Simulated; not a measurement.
Level of theory: DFT PBE, scalar-relativistic, plane waves, PAW. All cells share a 420 eV cutoff and Γ-centred k meshes spaced at most about 0.3 Å⁻¹ (about 0.25 or finer for metals, 2π included). No spin polarisation.

Each guess is relaxed in cell and atoms at zero pressure, on a coarse mesh first where it starts far from rest and then on a converged one. The steps can't lower the symmetry of the start, but it can rise. Energies are static (0 K, no zero-point motion).

This guess for MgB2 isn't its lowest structure:

```
CELL_PARAMETERS angstrom
0.00000 3.18005 3.18005
3.18005 0.00000 3.18005
3.18005 3.18005 0.00000
ATOMIC_POSITIONS crystal
Mg 0.00000 0.00000 0.00000
Mg 0.25000 0.25000 0.25000
B 0.62500 0.12500 0.62500
B 0.62500 0.62500 0.12500
B 0.12500 0.62500 0.62500
B 0.62500 0.62500 0.62500
```

Question: Where does the relaxation end?

Answer: Fd-3m at 10.7 Å³/atom → Fd-3m (cubic Laves (C15) type) at 8.9 Å³/atom. Conventional cell: a = 5.987 Å. Mg has 12 B at 2.48 Å and 4 Mg at 2.59 Å; B is surrounded by 6 B at 2.12 Å and 6 Mg at 2.48 Å.

```
CELL_PARAMETERS angstrom
0.00000 2.99364 2.99364
2.99364 0.00000 2.99364
2.99364 2.99364 0.00000
ATOMIC_POSITIONS crystal
Mg 0.00000 0.00000 0.00000
Mg 0.25000 0.25000 0.25000
B 0.62500 0.12500 0.62500
B 0.62500 0.62500 0.12500
B 0.12500 0.62500 0.62500
B 0.62500 0.62500 0.62500
```

Question: Compare it with the lowest MgB2 structure at this level.

Answer: It lies 0.89 eV/atom above the lowest of the 7 forms computed, a structure that the Crystallography Open Database (COD) lists, of the AlB2 type. Space group P6/mmm (No. 191), hexagonal, a = 3.075 Å, c = 3.524 Å. Around Mg lie 12 B at 2.50 Å; B has 3 B at 1.78 Å and 6 Mg at 2.50 Å. That form has 9.6 Å³/atom and no gap on its mesh, nor has the guess's end. Counting B atoms around Mg (those within 1.25 times the shortest such distance or 1.15 times the sum of covalent radii), the guess's end and the lowest form both have Mg 12. The lowest form holds B–B nets (shortest 1.78 Å); in the guess's end the shortest B–B distance is 2.12 Å, near bonding range too.

Some structure types and database cells were kept out of the candidates from the start, so a known form may be missing.
